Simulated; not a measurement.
LuH2:

```
Lu H
1.0
     0.00000    2.51650    2.51650
     2.51650    0.00000    2.51650
     2.51650    2.51650    0.00000
Lu H
1 2
Cartesian
  0.0000 0.0000 0.0000
  3.7748 3.7748 3.7748
  1.2583 1.2583 1.2583
```

```yaml
Program: an electronic-structure code
Task: relaxation of cell and atoms
Functional: RPBE
Dispersion: D4
Potentials_or_basis: built-in PAW
Cutoff: "420 eV (not typed: the program's choice for these potentials)"
k_mesh: 9 × 9 × 9
Occupations: fermi-dirac, width 0.05 eV
Spin: no spin polarisation
```

At the start: volume 10.62 Å³/atom.

Problem. How do energy, volume and symmetry change on relaxing?

Solution. It ends after 5 steps and the volume is 9.88 Å³/atom (-7.0 %); space group Fm-3m (No. 225, to 0.05 Å).

The path:
| step | energy change (eV) | largest force (eV/Å) | volume (Å³) |
| --- | --- | --- | --- |
| 1 | 0.0000 | 0.0000 | 31.87 |
| 2 | -0.0444 | 0.0000 | 29.85 |
| 3 | -0.0451 | 0.0000 | 29.61 |
| 4 | -0.0451 | 0.0000 | 29.63 |
| 5 | -0.0428 | 0.0000 | 29.63 |

Final structure:
```
Lu H
1.0
     0.00000    2.45604    2.45604
     2.45604    0.00000    2.45604
     2.45604    2.45604    0.00000
Lu H
1 2
Direct
  0.00000 0.00000 0.00000
  0.75000 0.75000 0.75000
  0.25000 0.25000 0.25000
```

Caveat: the plane-wave basis is chosen anew once the cell has moved, so the energies of steps on either side of that aren't comparable; pairwise dispersion overbinds metals, which lowers pressure and volume; the PAW data sets come from PBE, with cores solved anew for the run's functional, which leaves a small shift of forces and pressure.

Cost: the RPBE+D4 cell relaxation behind this (3 atoms in its input) took 3.3 s of wall time on 2 threads of Intel Xeon 6975P-C (Granite Rapids), with a peak memory of 0.36 GiB. Launch command: `dft run input.yaml --threads 2 --pin off --max-ram 5632MiB --backend cpu --events-out ev --progress --plain --runs-dir out`. The host was shared, so the time is rough. The program was a development build.
